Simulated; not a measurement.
TlNi2S2

Computed with an electronic-structure code (plane waves, PAW, 420 eV cutoff): PBE, scalar-relativistic, collinear spin, 10×10×10 k-mesh, Gaussian smearing of 0.05 eV. The datasets are the program's generated set soft_2.

```
CELL_PARAMETERS angstrom
-1.90572 1.90572 6.45674
1.90572 -1.90572 6.45674
1.90572 1.90572 -6.45674
ATOMIC_POSITIONS crystal
Tl 0.00000 0.00000 0.00000
Ni 0.75000 0.25000 0.50000
Ni 0.25000 0.75000 0.50000
S 0.34220 0.34220 0.00000
S 0.65780 0.65780 0.00000
```

The chain of runs began from a cell as deposited in COD, expanded in volume.

The cell is relaxed to zero pressure at this level.

```json
{
  "Space group": "I4/mmm (No. 139)",
  "Volume": "18.76 Å³/atom",
  "Band gap": "zero (metallic)",
  "Density of states at the Fermi level": "0.96 states/(eV·atom)",
  "Magnetic state": "non-magnetic",
  "Site spin moments": "none",
  "Bader charges": "Tl 0.56; Ni 0.45; S -0.72 e",
  "Formation energy from the elements (0 K, uncorrected)": "-0.33 eV/atom",
  "Bulk modulus (Birch–Murnaghan)": "41 GPa",
  "Pressure derivative B0′": "5.0"
}
```

With 61 valence electrons in the calculation's cell and no magnetic order, the bands, two electrons each, can't all be full or empty: band theory demands a metal. (Only strong correlation, outside this picture, could make a Mott insulator of it.)

**The experiment.** The Crystallography Open Database holds a cell as deposited of tetragonal TlNi2S2 (space group I4/mmm), temperature not stated (1978): a, c = 3.792, 12.770 Å, 18.36 Å³/atom.

**Comparison.** The computed cell (3.811, 12.913 Å, 18.76 Å³/atom) differs from the database's by +2.2 % in volume, about +0.7 % in length. PBE usually overestimates volumes by a few per cent. The static lattice also lacks zero-point motion and thermal expansion, roughly 1.6 to 4.0 % in volume at 300 K (room temperature assumed) by Grüneisen's rule, γ·3k_BT/(B0·V0) with γ of 1 to 2.5, so its own overestimate is larger than the figure. Spin–orbit coupling, left out, also moves the volume of such heavy elements' compounds.

Spin–orbit coupling, which matters for such heavy elements, is left out.

Time and hardware: 8 of the runs behind this (inputs of 5 atoms) took 46 to 78 s of wall time each (median 53 s), on 4 threads of Arm Neoverse V2. Launch command: `dft run input.yaml --threads 4 --pin off --max-ram 7168MiB --backend cpu --events-out ev --progress --plain --runs-dir out`. The hosts were shared, and the program was a development build.
